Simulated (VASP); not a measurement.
Runs of VASP 6.6.1 on CaCl2. Symmetry: Fm-3m, No. 225, cubic system. Conventional cell: a = 6.624 Å, b = 6.624 Å, c = 6.624 Å, α = 90.00°, β = 90.00°, γ = 90.00°. Ca (site symmetry m-3m) is surrounded by 8 Cl at 2.87 Å. Cl (site symmetry -43m) has 4 Ca at 2.87 Å as nearest neighbours. The cell comes from a database or a generator and needn't be the stable form of this composition.

```csv
task,cell,k mesh,cutoff (eV),target pressure,gap on the mesh (eV),pressure (GPa)
single point,"Fm-3m, 24.22 Å³/atom",6 × 6 × 6,520,-,4.71,0.1
single point,"Fm-3m, 14.95 Å³/atom",8 × 8 × 8,520,-,3.40,60.8
single point,"Fm-3m, 21.16 Å³/atom",6 × 6 × 6,520,-,4.50,8.2
relaxation of cell and atoms,relaxed,6 × 6 × 6,600,-,(a),0.0
relaxation of cell and atoms,relaxed to 8 GPa,6 × 6 × 6,600,8 GPa,4.50,8.0
```

Alike in all rows: level PBEsol; potentials or basis VASP PAW PBE potentials, release 64 (Ca_sv, Cl); no spin polarisation; smearing gaussian 0.02 eV.

**Question.** Fill in the values left out.

**Answer.** (a) 4.72.

Caveats: the PAW data sets were made with another functional, which shifts forces and pressure a little; the pressure on the cell as given is tens of GPa (some runs); the cell is relaxed towards a set pressure, so the enthalpy falls and the energy may rise (some runs).

A k mesh can miss the band edges.

Wall-clock times with 3 atoms in the input: PBEsol single point (3 runs), 45 to 56 s each; PBEsol cell relaxation (2 runs), 1.8 to 4.1 min each. They ran on one MPI rank of AMD EPYC 7R43 (Zen 3). Launch command: `mpirun -np 1 vasp_std > vasp.out`. This isn't a like-for-like benchmark. The hosts were shared with other jobs, which can slow a run.
